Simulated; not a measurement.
## Na₂MoO₄: a ladder of calculations

Cell of run 1: a COD entry.

Space group Fd-3m:1 (No. 227); a = 9.1089 Å.

| site | Wyckoff | site symmetry | x | y | z |
| --- | --- | --- | --- | --- | --- |
| Na | 16c | .-3m | 0.6250 | 0.6250 | 0.1250 |
| Mo | 8b | -43m | 0.0000 | 0.0000 | 0.5000 |
| O | 32e | .3m | 0.8877 | 0.8877 | 0.3877 |

One atom of each set is listed; the run and its k-mesh use a cell of 14 atoms with edges of 6.44, 6.44, 6.44 Å.

Relaxed positions (PBE, cell held):

Na (0.6250, 0.6250, 0.1250)
Mo (0.0000, 0.0000, 0.5000)
O (0.8871, 0.8871, 0.3871)

All runs are DFT with the program (plane waves and PAW, scalar-relativistic unless spin–orbit coupling is named, Γ-centred meshes, Fermi–Dirac smearing where given) in this cell.

Run 1: PBE, atoms as given; 420 eV, 4×4×4 k-points, smearing 0.02 eV.
Run 2: PBE, atoms relaxed; 420 eV, 4×4×4 k-points, smearing 0.02 eV.
Run 3: r2SCAN, at the relaxed atoms; 500 eV, 4×4×4 k-points, smearing 0.02 eV.

```
run  Na V_zz (η)   O V_zz (η)
  1  1.02 (0.00)  2.32 (0.00)
```

The results of the other runs, out of order. V_zz in 10²¹ V/m²; 2 of the 3 sets of like atoms are followed.

```
result  Na V_zz (η)   O V_zz (η)
     A  1.00 (0.00)  2.65 (0.00)
     B  1.00 (0.00)  2.43 (0.00)
```

Task: Which result belongs to which run?

Result: A is run 3, B is run 2. Taken one at a time, the functional (r2SCAN with its higher cutoff) moves the tensors on these sites by up to 0.22 (largest principal value of the change, on O), the positions of the atoms (as given or relaxed) by 0.11 (O).

Without spin–orbit coupling (the program notes it for Mo) the gradients can shift by some per cent, and by up to a factor of two, as the program warns. In runs 1, 3 the atoms aren't at the calculated equilibrium (largest force 0.48, 0.33 eV/Å).

Time and hardware: 3 timed runs behind this (inputs of 14 atoms) needed 7.9 to 17 s of wall time each, on one thread of Intel Xeon Platinum 8375C (Ice Lake). Launch command: `dft run input.yaml --threads 1 --pin off --max-ram 2560MiB --backend cpu --events-out ev --progress --plain --runs-dir out`. The hosts were shared, so the times are rough. The program was a development build.
